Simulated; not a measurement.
RbCl:

```
CELL_PARAMETERS angstrom
3.93597 0.00000 0.00000
0.00000 3.93597 0.00000
0.00000 0.00000 3.93597
ATOMIC_POSITIONS crystal
Rb 0.00814 0.01746 0.98771
Cl 0.52061 0.49332 0.50126
```

The cell comes from a database or a generator and needn't be the stable form of this composition.

The cell isn't the ideal one: atoms moved at random, drawn with an rms of 0.15 Å.

```yaml
Program: an electronic-structure code
Task: relaxation of the atoms
Functional: PBEsol
Potentials_or_basis: built-in PAW
Cutoff: 420 eV
Density_cutoff: 3360 eV
k_mesh: 5 × 5 × 5
Occupations: methfessel-paxton, width 0.15 eV
Spin: no spin polarisation
```

At the start: volume 30.49 Å³/atom.

Task: Where does the relaxation end?

Result: Over 4 steps the energy falls by 2.6 meV/atom; space group Pm-3m (No. 221, to 0.05 Å).

Step by step:
```csv
step,energy change (eV),largest force (eV/Å)
1,0.0000,0.0887
2,-0.0028,0.0596
3,-0.0052,0.0044
4,-0.0052,0.0045
```

Final structure:
```xyz
2
Lattice="3.9360 0.0000 0.0000 0.0000 3.9360 0.0000 0.0000 0.0000 3.9360" Properties=species:S:1:pos:R:3 pbc="T T T"
Rb    0.0552    0.0236   -0.0232
Cl    2.0259    1.9868    1.9478
```

Caveat: the PAW data sets come from PBE, with cores solved anew for the run's functional, which leaves a small shift of forces and pressure; the thresholds are loose for stress.

The PBEsol relaxation behind this (2 atoms in its input) took 15 s (wall time) on one thread of Arm Neoverse V1, with a peak memory of 0.4 GiB. Command: `dft run input.yaml --threads 1 --pin off --max-ram 2560MiB --backend cpu --events-out ev --progress --plain --runs-dir out`. The host was shared with other jobs. The program was a development build.
